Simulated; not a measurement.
**MnRh: straining the crystal, biaxial strain in the a-b plane**

The task here is to estimate one member of a computed series from the others.

Computed with an electronic-structure code (DFT PBE, scalar-relativistic, plane waves, PAW, unless a step's input says otherwise).

2 further runs of the same task are left out: 2 set aside as unsound or not needed.

## The starting structure

The structure is cubic, space group Pm-3m (No. 221). The conventional cell has a = 3.033 Å, b = 3.033 Å, c = 3.033 Å, α = 90.00°, β = 90.00°, γ = 90.00°. Mn (site symmetry m-3m) is surrounded by 8 Rh at 2.63 Å. Rh (site symmetry m-3m) is surrounded by 8 Mn at 2.63 Å.

Structure file:

```cif
data_structure
_symmetry_space_group_name_H-M 'Pm-3m'
_symmetry_Int_Tables_number 221
_cell_length_a 3.0326
_cell_length_b 3.0326
_cell_length_c 3.0326
_cell_angle_alpha 90.000
_cell_angle_beta 90.000
_cell_angle_gamma 90.000
_cell_volume 27.89
loop_
_atom_site_label
_atom_site_type_symbol
_atom_site_symmetry_multiplicity
_atom_site_Wyckoff_symbol
_atom_site_fract_x
_atom_site_fract_y
_atom_site_fract_z
_atom_site_occupancy
Mn1 Mn 1 a 0.00000 0.00000 0.00000 1
Rh1 Rh 1 b 0.50000 0.50000 0.50000 1
```

This cell was relaxed beforehand with the same method: volume 13.95 Å³/atom, gap on the mesh none (metal), site moments up to 3.5 μB.

The first run:

File input.yaml:

```yaml
crystal:
  lattice:
    - [3.0326197504, 0.0, 0.0]
    - [0.0, 3.0326197504, 0.0]
    - [0.0, 0.0, 3.0326197504]
  atoms:
    - { symbol: Mn, position: [0.0, 0.0, 0.0], spin: 3.81 }
    - { symbol: Rh, position: [0.5, 0.5, 0.5], spin: 0.6 }
basis:
  ecutwfc: 420
kpoints:
  mp_grid: { grid: [14, 14, 14] }
hamiltonian:
  xc: pbe
scf:
  occupations: { method: gaussian, width: 0.1 }
output:
  forces: true
  stress: true
  eigenvalues: true
  populations: true
magnetization:
  spin_polarized: true
```

Among the steps run: The unstrained reference; At -2.0 %; Strain +2.0 %; At -4.0 %; Strain +4.0 %; At -6.0 %; The cell strained by +6.0 %.

One of the session's tables, all rows but one given; the rest of the session is left out.

It belongs to the step «Energy and stress against strain (a metal throughout)». Lengths are those of the vectors of the cell that was run; stresses in GPa:

```
strain (%)  ΔE (meV/atom)  a (Å)  b (Å)  c (Å)  moment (μB/cell)
      -6.0           65.6  2.851  2.851  3.358              3.72
      -4.0              ?      ?      ?      ?                 ?
      -2.0            9.0  2.972  2.972  3.102              4.08
      +0.0            0.0  3.033  3.033  3.033              4.10
      +2.0            8.7  3.093  3.093  2.971              4.10
      +4.0           33.4  3.154  3.154  2.914              4.11
      +6.0           71.1  3.215  3.215  2.867              4.13
```

**Question.** Estimate the row for strain (%) = -4.0.

Worked estimate for «ΔE (meV/atom)». A straight line through the neighbours (-6.0, 65.6) and (-2.0, 9.0) gives 65.6 + (9.0 − 65.6) × (-4.0 + 6.0) / (-2.0 + 6.0) = 37.3; a parabola fitted to 3 rows on both sides gives 30.9.

As computed: ΔE (meV/atom): 37.1; a (Å): 2.911; b (Å): 2.911; c (Å): 3.190; moment (μB/cell): 4.03. In «ΔE (meV/atom)» the line misses by +0.2 and the parabola by -6.2.

ΔE is over the unstrained cell. Stress in GPa, positive in compression, on the Cartesian axes of the input. 

Wall-clock times with 2 atoms in the input: PBE single point, 13 s; PBE cell relaxation (7 runs), 43 s to 2.5 min each. They ran on one thread (processor not recorded). This isn't a like-for-like benchmark. The program was a development build.
